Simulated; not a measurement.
**Sr4As2O: the band gap up the ladder of functionals**

The task here is to estimate one member of a computed series from the others.

Code: an electronic-structure code. PAW datasets, plane waves. (Simulation; spin polarisation is off.)

## Starting point

The cell was relaxed beforehand with r2SCAN.

Space group I4/mmm (No. 139), tetragonal; conventional cell a = 4.848 Å, c = 16.356 Å, 27.45 Å³ an atom. Sr has 1 O at 2.83 Å and 5 As at 3.12–3.48 Å; Sr has 2 O at 2.42 Å and 4 As at 3.29 Å; As has 9 Sr at 3.12–3.48 Å; O has 6 Sr at 2.42–2.83 Å.

Structure file:

```cif
data_structure
_symmetry_space_group_name_H-M 'I4/mmm'
_symmetry_Int_Tables_number 139
_cell_length_a 4.8476
_cell_length_b 4.8476
_cell_length_c 16.3564
_cell_angle_alpha 90.000
_cell_angle_beta 90.000
_cell_angle_gamma 90.000
_cell_volume 384.37
loop_
_atom_site_label
_atom_site_type_symbol
_atom_site_symmetry_multiplicity
_atom_site_Wyckoff_symbol
_atom_site_fract_x
_atom_site_fract_y
_atom_site_fract_z
_atom_site_occupancy
Sr1 Sr 4 e 0.50000 0.50000 0.17322 1
Sr2 Sr 4 c 0.00000 0.50000 0.00000 1
As1 As 4 e 0.50000 0.50000 0.36395 1
O1 O 2 b 0.50000 0.50000 0.00000 1
```

Set-up of the first run:

File input.yaml:

```yaml
crystal:
  lattice:
    - [-2.4238105458, 2.4238105458, 8.1782230238]
    - [2.4238105458, -2.4238105458, 8.1782230238]
    - [2.4238105458, 2.4238105458, -8.1782230238]
  atoms:
    - { symbol: Sr, position: [0.6732183412, 0.6732183412, 0.0] }
    - { symbol: Sr, position: [0.3267816588, 0.3267816588, 0.0] }
    - { symbol: Sr, position: [0.5, 0.0, 0.5] }
    - { symbol: Sr, position: [0.0, 0.5, 0.5] }
    - { symbol: As, position: [0.8639515946, 0.8639515946, 0.0] }
    - { symbol: As, position: [0.1360484054, 0.1360484054, 0.0] }
    - { symbol: O, position: [0.5, 0.5, 0.0] }
kpoints:
  mp_grid: { grid: [8, 8, 8] }
  band_path:
    path:
      - [[0.0, 0.0, 0.0], [7.988229581015e-19, -7.988229581015e-19, 0.5], [0.25, 0.25, 0.25], [-1.153535166904e-17, 0.5, 1.153535166904e-17], [0.0, 0.0, 0.0], [0.5, 0.5, -0.5], [0.2719593484707, 0.7280406515293, -0.2719593484707]]
      - [[-0.2719593484707, 0.2719593484707, 0.2719593484707], [0.0, 0.0, 0.0]]
      - [[7.988229581015e-19, -7.988229581015e-19, 0.5], [-0.04391869694148, 0.04391869694148, 0.5]]
      - [[0.5, 0.5, -0.04391869694148], [0.5, 0.5, -0.5]]
    npoints: 10
hamiltonian:
  xc: pbe
scf:
  occupations: { method: fermi_dirac, width: 0.02 }
  n_extra_bands: 5
output:
  forces: true
  stress: true
  eigenvalues: true
  write_density: true
  write_potential: true
  elf: true
  volumetric_format: npy
```

Started as:

```bash
dft run input.yaml --threads 4 --pin off --max-ram 5529MiB --backend cpu --events-out ev --progress --plain --runs-dir out
```

Among the steps run: Band structure with PBE; r2SCAN at the same geometry; HSE06 at the same geometry; Single point with PBE+SOC; PBE0 at the same geometry.

One table of the session follows, with a row left open; its other results are not shown here.

```
  level  gap (eV)
    PBE      1.19
 r2SCAN      1.56
  HSE06         ?
PBE+SOC      1.11
   PBE0      2.49
```

**Question.** Estimate the row for HSE06.

As computed: gap (eV): 1.85. In the column «gap (eV)» it lies between r2SCAN (1.56) and PBE0 (2.49).

Meshes: PBE 8×8×8, r2SCAN 8×8×8, HSE06 4×4×4, PBE+SOC 8×8×8, PBE0 4×4×4

The gap runs from 1.11 eV (PBE+SOC) to 2.49 eV (PBE0). PBE reaches 64 % of the HSE06 value, and r2SCAN 85 %. PBE0 lies 0.65 eV above HSE06, which differs from it by screening the long-range exchange.

Limits of these values: Warnings in the runs' records: stress exchange threshold loose, stress scf threshold loose.

Run times: 5 timed runs behind this (inputs of 7 atoms) took 18 s to 3.4 min of wall time each (median 95 s), on 4 threads of Arm Neoverse V1. Among them: PBE band structure, 18 s; r2SCAN single point, 25 s; PBE0 single point, 3.4 min; HSE06 single point, 3.4 min. The times give a sense of scale, and aren't a controlled comparison. The hosts were shared, so the times are rough. The program was a development build.
